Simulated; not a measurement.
# TiSi: further runs on the relaxed cell

One table from this session's results is given with a row withheld; the runs are named, their logs left out.

Program: an electronic-structure code. Level of theory: DFT PBE, scalar-relativistic, plane waves, PAW. These are calculated values, not measurements.

1 further run of the same task is left out (set aside as unsound or not needed).

## The structure to begin with

The structure is orthorhombic, space group Pnma (No. 62). The conventional cell has a = 6.532 Å, b = 3.650 Å, c = 5.008 Å, α = 90.00°, β = 90.00°, γ = 90.00°. Ti (site symmetry m) has 7 Si at 2.57 to 2.77 Å as nearest neighbours. Around Si (site symmetry m) lie 2 Si at 2.41 Å and 7 Ti at 2.57 to 2.77 Å.

Coordinates:

```xyz
8
Lattice="6.5316 0.0000 0.0000 0.0000 3.6497 0.0000 0.0000 0.0000 5.0079" Properties=species:S:1:pos:R:3 pbc="T T T"
Ti    4.4163    0.9124    1.8586
Ti    2.1153    2.7373    3.1494
Ti    5.3812    2.7373    4.3625
Ti    1.1505    0.9124    0.6454
Si    3.5542    0.9124    4.2777
Si    2.9774    2.7373    0.7302
Si    6.2432    2.7373    1.7738
Si    0.2884    0.9124    3.2342
```

It goes back to an entry of the Materials Project, which need not be the stable form.

This cell was relaxed beforehand with the same method: volume 14.92 Å³/atom, gap on the mesh none (metal).

Set-up of the first run:

Input file input.yaml:

```yaml
crystal:
  lattice:
    - [6.531615058, 0.0, 0.0]
    - [0.0, 3.6496800047, 0.0]
    - [0.0, 0.0, 5.0079451543]
  atoms:
    - { symbol: Ti, position: [0.6761375921, 0.25, 0.3711229489] }
    - { symbol: Ti, position: [0.3238624079, 0.75, 0.6288770511] }
    - { symbol: Ti, position: [0.8238624079, 0.75, 0.8711229489] }
    - { symbol: Ti, position: [0.1761375921, 0.25, 0.1288770511] }
    - { symbol: Si, position: [0.5441530393, 0.25, 0.8541902112] }
    - { symbol: Si, position: [0.4558469607, 0.75, 0.1458097888] }
    - { symbol: Si, position: [0.9558469607, 0.75, 0.3541902112] }
    - { symbol: Si, position: [0.0441530393, 0.25, 0.6458097888] }
basis:
  ecutwfc: 420
kpoints:
  mp_grid: { grid: [6, 10, 8] }
  band_path:
    path:
      - [[0.0, 0.0, 0.0], [0.5, 0.0, 0.0], [0.5, 0.5, 0.0], [0.0, 0.5, 0.0], [0.0, 0.0, 0.0], [0.0, 0.0, 0.5], [0.5, 0.0, 0.5], [0.5, 0.5, 0.5], [0.0, 0.5, 0.5], [0.0, 0.0, 0.5]]
      - [[0.5, 0.0, 0.0], [0.5, 0.0, 0.5]]
      - [[0.0, 0.5, 0.0], [0.0, 0.5, 0.5]]
      - [[0.5, 0.5, 0.0], [0.5, 0.5, 0.5]]
    npoints: 14
hamiltonian:
  xc: pbe
scf:
  occupations: { method: gaussian, width: 0.1 }
  n_extra_bands: 20
output:
  forces: true
  stress: true
  eigenvalues: true
  populations: true
  dos: { projected: true, de: 0.02, nscf_kmesh: { grid: [9, 15, 12] } }
  bader: true
  write_density: true
  write_potential: true
  elf: true
  volumetric_format: npy
```

Command:

```bash
> dft run input.yaml --threads 4 --pin off --max-ram 10240MiB --backend cpu --events-out ev --progress --plain --runs-dir out
```

Steps of the session up to this table: Static run: bands, density of states and charges; Relaxing with PBEsol; Relaxing with LDA; Relaxing with PBE+D3(BJ).

One of the session's tables, all rows but one given; the rest of the session is left out.

It belongs to the step «One structure, several functionals». 

| functional | a (Å) | b (Å) | c (Å) | volume (Å³/atom) |
| --- | --- | --- | --- | --- |
| PBE | 6.532 | 3.650 | 5.008 | 14.92 |
| PBEsol | 6.452 | 3.622 | 4.964 | 14.50 |
| LDA | ? | ? | ? | ? |
| PBE+D3(BJ) | 6.419 | 3.606 | 4.945 | 14.30 |

Q: Estimate the row for LDA from the others.

The run gave: a (Å): 6.399; b (Å): 3.592; c (Å): 4.924; volume (Å³/atom): 14.15. In the column «a (Å)» it is the lowest.

Wall times with 8 atoms in the input, where recorded: LDA cell relaxation, 2.2 min; PBE+D3(BJ) cell relaxation, 2.2 min; PBE single point, 2.3 min; PBEsol cell relaxation, 2.5 min; PBE cell relaxation, 2.7 min. They ran on 4 threads (processor not recorded). The times give a sense of scale, and aren't a controlled comparison. The program was a development build.
